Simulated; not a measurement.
This was printed by a script on the Python package of the program (0.2.0), for a calculation of the dielectric tensor and Born charges of MgTe, space group Fm-3m. What did the script look like? Level of theory: PBEsol, PAW, the default cutoff (420 eV here), 6×6×6 k-points, fixed occupations.

```
Mg Te
1.0
     0.00000    2.97240    2.97240
     2.97240    0.00000    2.97240
     2.97240    2.97240    0.00000
Mg Te
1 1
Direct
  0.00000 0.00000 0.00000
  0.50000 0.50000 0.50000
```

Output of `python mgte.py`:
```text
eps_inf
[[8.942 0.    0.   ]
 [0.    8.942 0.   ]
 [0.    0.    8.942]]
Born charge tensor of Mg 0
[[2.718 0.    0.   ]
 [0.    2.718 0.   ]
 [0.    0.    2.718]]
Born charge tensor of Te 1
[[-2.718  0.     0.   ]
 [ 0.    -2.718  0.   ]
 [ 0.     0.    -2.718]]
charge neutrality missed by 0.0025 e before the sum rule
```

One script that gives this output:

`mgte.py`:
```python
# -*- coding: utf-8 -*-
"""Response of MgTe to an electric field."""

import warnings

import dft as az
import numpy as np

warnings.simplefilter("ignore", az.DeckWarning)

crystal = (
    az.Lattice.of((0.0, 2.972395, 2.972395), (2.972395, 0.0, 2.972395), (2.972395, 2.972395, 0.0))
    .atom("Mg", (0.0, 0.0, 0.0))
    .atom("Te", (0.5, 0.5, 0.5))
)

# an insulator: whole occupations
calculation = (
    crystal.calculation()
    .functional(az.Functional.PBESOL)
    .kpoints(mesh=(6, 6, 6))
    .occupations("fixed")
    .dielectric()
)
res = calculation.run()
response = res.dielectric
eps = np.asarray(response.eps_inf)

print("eps_inf")
print(np.round(eps, 3) + 0.0)
for index, (site, z) in enumerate(zip(res.lattice.sites, response.zstar_e)):
    print("Born charge tensor of", site.symbol, index)
    print(np.round(z, 3) + 0.0)
print(f"charge neutrality missed by {response.zstar_sum_residual_pre_e:.4f} e before the sum rule")
```

Notes:
- With fixed filling the reported Fermi level is the top filled level among the k-points of the SCF.
- This cell is a computed structure, which may not be the phase found in nature.
- This is the electronic (clamped-ion) response; a semilocal gap that is too small tends to raise it. 
- Hardware and time: 53 s on 1 thread of Arm Neoverse N1, with other jobs on the host, peak memory 0.55 GiB.
